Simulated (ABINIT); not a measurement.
Sn2Ir: equation of state with PBE

Crystal: Sn2Ir.

```
CELL_PARAMETERS angstrom
0.00000 3.16900 3.16900
3.16900 0.00000 3.16900
3.16900 3.16900 0.00000
ATOMIC_POSITIONS crystal
Ir 0.00000 0.00000 0.00000
Sn 0.75000 0.75000 0.75000
Sn 0.25000 0.25000 0.25000
```

```
Program                                         : ABINIT 10.8.3 (patched build)
Task                                            : equation of state
Functional                                      : PBE
Potentials or basis                             : JTH PAW PBE v2.0
Cutoff                                          : 599 eV
k mesh                                          : 7 × 7 × 7
Occupations                                     : fermi-dirac, width 0.05 eV
Spin                                            : no spin polarisation
Fine-grid cutoff                                : 1197.3 eV
Exchange and correlation inside the PAW spheres : full angular mesh (pawxcdev 0, this build's default; the released program takes 1)
```

```yaml
Equilibrium_volume: 22.16 Å³/atom
Bulk_modulus: 107 GPa
Pressure_derivative_of_the_bulk_modulus: "6.1 (rough: it moves with the points fitted)"
```

Energy against volume, from the lowest point:
```tsv
volume (Å³/atom)	energy (meV/atom)
19.944	94.71
20.368	58.99
20.792	32.53
21.217	14.69
21.641	4.18
22.065	0.00
22.490	1.37
```

It took 6.1 min on 1 thread of Arm Neoverse V1 (shared host), peak memory 0.2 GiB.

Caveat: pressures at fixed basis lie under the slope of the energies. Zero-point motion and thermal expansion aren't in these numbers.
